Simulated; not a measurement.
This is a one-shot G0W0 calculation with a plane-wave code on a 4-atom cell of Zn2SeS (R3m) from a materials database; the level of theory is G0W0@r2SCAN with 137 empty bands, a screening cutoff of 80 eV and a 6×6×6 mesh. Cell and atoms come from a relaxation with r2SCAN.

Input file:
```yaml
crystal:
  lattice:
    - [1.9539220139, 1.1280974007, 6.3872668826]
    - [-1.9539220139, 1.1280974007, 6.3872668826]
    - [0.0, -2.2561948014, 6.3872668826]
  atoms:
    - { symbol: Zn, position: [0.0037738626, 0.0037738626, 0.0037738626] }
    - { symbol: Zn, position: [0.4963944496, 0.4963944496, 0.4963944496] }
    - { symbol: Se, position: [0.624441102, 0.624441102, 0.624441102] }
    - { symbol: S, position: [0.1253895859, 0.1253895859, 0.1253895859] }
kpoints:
  mp_grid: { grid: [6, 6, 6] }
hamiltonian:
  xc: r2scan
scf:
  occupations: { method: fixed }
gw:
  n_empty_bands: 137
  ecut_chi: 80
  qp_bands: [v2, c2]
  qp_kpoints: band_edges
  screening: { model: contour_deformation }
```

Run as `dft run input.yaml --threads 2 --pin off --max-ram 3686MiB --backend cpu --events-out ev --progress --plain --runs-dir out`.

Problem. It ran on 2 threads of Intel(R) Xeon(R) 6975P-C (Granite Rapids), on a shared host, load about 0.4 per core. About how long did it take, and what peak of host memory did it reach?

Solution. About 7.8 min, with a peak of 1.1 GiB.

Abridged output:
```
Pseudopotential: Zn, paw, valence charge 12, recommended cutoff 500 eV (meta_gga)
Pseudopotential: Se, paw, valence charge 16, recommended cutoff 500 eV (meta_gga)
Pseudopotential: S, paw, valence charge 6, recommended cutoff 500 eV (meta_gga)
Functional definition: r2SCAN
Crystal: 4 atoms, lattice volume = 84.473 Å³
Basis set: ecut = 500 eV, 2135 PW (Γ)
Bands: 28, of which v1, the nominal top of the filled ones, is band 23 counted from 1 (22 counted from 0)
Symmetry: 6 space group operations
Space group: R3m (ITA 160)
k-points: 32 of 216 (time reversal used)
preconditioner: auto → Resta (q_TF=auto, 2.465 Å⁻¹)  ε∞=5.3  [insulator: Δε(μ)=2.065 eV  ℏωp=24.2 eV]
SCF converged after 9 iterations
Free energy (F): -13038.894855 eV
Fermi energy:    6.260297 eV
--- Per-component energies (eV) ---
  E_band       = -400.453554
  E_kinetic    = 487.057775
  E_local      = -6665.258048
  E_nonlocal   = 669.474813
  E_hartree    = 3010.175348
  E_xc         = -438.002109
  E_vxc        = -307.484563
  E_paw        = -6235.324899
  E_vpaw       = -620.003592
  E_vtau       = 15.404820
  E_ewald      = -3864.777664
  E_core_change = -2.239774
--- Band table (eV; the first three rows and the last of 32) ---
  k-point 0: bands = […, 0.7042, 5.0493, 5.0493, 6.0569, 6.2603, 6.2603, 8.2949, 9.6070, 12.6450, 12.6450, …]
  k-point 1: bands = […, 1.0112, 3.9216, 4.7285, 4.7821, 5.7302, 5.8361, 9.5543, 10.7104, 12.0815, 12.5776, …]
  k-point 2: bands = […, 1.3906, 2.6301, 2.9482, 4.3202, 4.8191, 5.1198, 10.4074, 10.8704, 11.8401, 12.9928, …]
  k-point 31: bands = […, 2.9906, 3.2457, 5.2115, 5.2115, 6.0203, 6.0203, 9.4551, 10.0276, 13.0309, 13.1313, …]
--- G₀W₀: contour deformation, 6 samples at zero and on the imaginary axis and 2 off it, 216 q-points, 137 empty bands' worth ---
    ik  band        ε_KS         Σx   Σc(E_QP)       V_xc       Z   E_QP_lin       E_QP  E_QP is
     0    22      6.2603   -22.1899     2.2918   -19.4538  0.7895     5.8138     5.8160  root
     0    23      6.2603   -22.1899     2.2918   -19.4538  0.7895     5.8138     5.8160  root
     0    24      8.2949    -9.1552    -3.5620   -13.1469  0.8138     8.7262     8.7246  root
     0    25      9.6070    -8.7773    -3.7453   -13.0662  0.8124    10.1536    10.1506  root
     1    22      5.7302   -22.1920     2.4310   -19.2787  0.7842     5.2453     5.2479  root
     1    23      5.8361   -21.5007     2.3411   -18.6807  0.7874     5.3545     5.3572  root
     1    24      9.5543    -9.7796    -3.6336   -13.9207  0.8044    10.0644    10.0618  root
     1    25     10.7104    -9.0472    -3.8888   -13.5335  0.8052    11.3120    11.3079  root
     4    22      5.8207   -22.2879     2.4299   -19.3821  0.7847     5.3423     5.3449  root
     4    23      5.9725   -21.8526     2.3442   -19.0410  0.7876     5.5026     5.5051  root
     4    24      9.4196    -9.3389    -3.6749   -13.5173  0.8069     9.9256     9.9231  root
     4    25     10.6164    -8.8727    -3.8555   -13.2967  0.8061    11.1885    11.1848  root
     9    22      5.3882   -21.5781     2.4939   -18.5847  0.7822     4.8857     4.8887  root
     9    23      5.4956   -21.2869     2.4403   -18.3500  0.7840     4.9960     4.9990  root
     9    24      9.6244    -8.5729    -3.7742   -12.8718  0.8101    10.1518    10.1490  root
     9    25     10.2079    -7.6257    -3.6032   -11.5620  0.8144    10.5421    10.5410  root
    12    22      5.2082   -21.1769     2.4967   -18.1763  0.7816     4.7012     4.7043  root
    12    23      5.2881   -20.9983     2.4755   -18.0182  0.7825     4.7804     4.7835  root
    12    24      9.4705    -8.3586    -3.6709   -12.4818  0.8124     9.9249     9.9228  root
    12    25      9.6253    -7.5543    -3.4742   -11.3059  0.8184     9.9035     9.9027  root
    13    22      6.2056   -22.0252     2.2887   -19.2885  0.7895     5.7555     5.7577  root
    13    23      6.2056   -22.0252     2.2887   -19.2885  0.7895     5.7555     5.7577  root
    13    24      8.7519    -9.6074    -3.5094   -13.5705  0.8094     9.2074     9.2056  root
    13    25      9.6770    -8.8445    -3.7417   -13.1292  0.8122    10.2230    10.2201  root
    18    22      5.3369   -21.4298     2.4734   -18.4392  0.7824     4.8165     4.8197  root
    18    23      5.9837   -21.8706     2.3459   -19.0606  0.7875     5.5171     5.5196  root
    18    24      9.8337    -9.2772    -3.8075   -13.6342  0.8034    10.3865    10.3832  root
    18    25     10.6498    -8.8152    -3.8447   -13.2107  0.8062    11.2041    11.2006  root
    22    22      4.8771   -20.9688     2.5501   -17.8816  0.7792     4.3363     4.3400  root
    22    23      5.4803   -21.2426     2.4406   -18.3063  0.7839     4.9815     4.9845  root
    22    24      9.9274    -8.4470    -3.7722   -12.7233  0.8082    10.4342    10.4315  root
    22    25     10.1381    -7.5647    -3.6083   -11.5121  0.8151    10.4783    10.4772  root
    26    22      6.0869   -21.6283     2.2766   -18.8967  0.7895     5.6296     5.6319  root
    26    23      6.0869   -21.6283     2.2766   -18.8967  0.7895     5.6296     5.6319  root
    26    24      9.2973    -8.8750    -3.7631   -13.1534  0.8064     9.8155     9.8127  root
    26    25      9.8912    -9.0392    -3.7500   -13.3305  0.8111    10.4355    10.4325  root
  […]
```

The rows of the band table are 0: (0, 0, 0) = Γ, 1: (0, 0, 1/6), 2: (0, 0, 1/3), 31: (-1/2, -1/2, -1/2).

The points are ik 0 = (0, 0, 0) (Γ), ik 1 = (0, 0, 1/6), ik 4 = (0, 1/6, 1/6), ik 9 = (0, 1/3, 1/3), ik 12 = (0, -1/2, -1/2), ik 13 = (1/6, 1/6, 1/6), ik 18 = (1/6, 1/3, 1/3), ik 22 = (1/6, -1/2, -1/2), ik 26 = (1/3, 1/3, 1/3), ik 29 = (1/3, -1/2, -1/2), ik 31 = (-1/2, -1/2, -1/2); band 23 is the last filled one.

The quasiparticle gap on this mesh is 2.91 eV (direct at Γ), against 2.03 eV from r2SCAN: +0.88 eV. Renormalisation factors Z lie between 0.78 and 0.82. G0W0 values are finite-basis, finite-mesh values.

Spin-unpolarised throughout; all numbers are computed.

The runs are scalar-relativistic, without spin-orbit coupling.

With a shallow d shell on the cation, G0W0 converges slowly in bands and cutoff, so these values are in doubt.
